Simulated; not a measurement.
## NaF (Villiaumite): the effect of functional

NaF (Villiaumite):

```
Na F
1.0
     0.00000    2.36550    2.36550
     2.36550    0.00000    2.36550
     2.36550    2.36550    0.00000
Na F
1 1
Direct
  0.00000 0.00000 0.00000
  0.50000 0.50000 0.50000
```

The cell isn't the ideal one: volume scaled by 1.06.

Alike in all runs:

- Program: an electronic-structure code
- Task: single point
- Potentials or basis: all-electron LAPW, scalar-relativistic
- Basis error allowed: 0.001 eV/atom
- k mesh: 10 × 10 × 10
- Occupations: fermi-dirac, width 0.05 eV
- Spin: no spin polarisation

Question: One run gave: gap on the mesh 5.86 eV; pressure -2.7 GPa. Which functional did it use?
A. LDA
B. r2SCAN
C. PBEsol

Answer: C.

```csv
functional,cutoff,gap on the mesh (eV),pressure (GPa)
LDA,251 eV (chosen from the basis error),5.65,-6.4
PBEsol,252 eV (chosen from the basis error),5.86,-2.7
r2SCAN,252 eV (chosen from the basis error),6.80,-3.9
```

A k mesh can miss the band edges.

Timing: 3 timed runs behind this (inputs of 2 atoms) took 4.8 to 5.8 s of wall time each, on one thread of Intel Xeon Platinum 8259CL (Skylake/Cascade Lake). The hosts were shared with other jobs. The program was a development build.
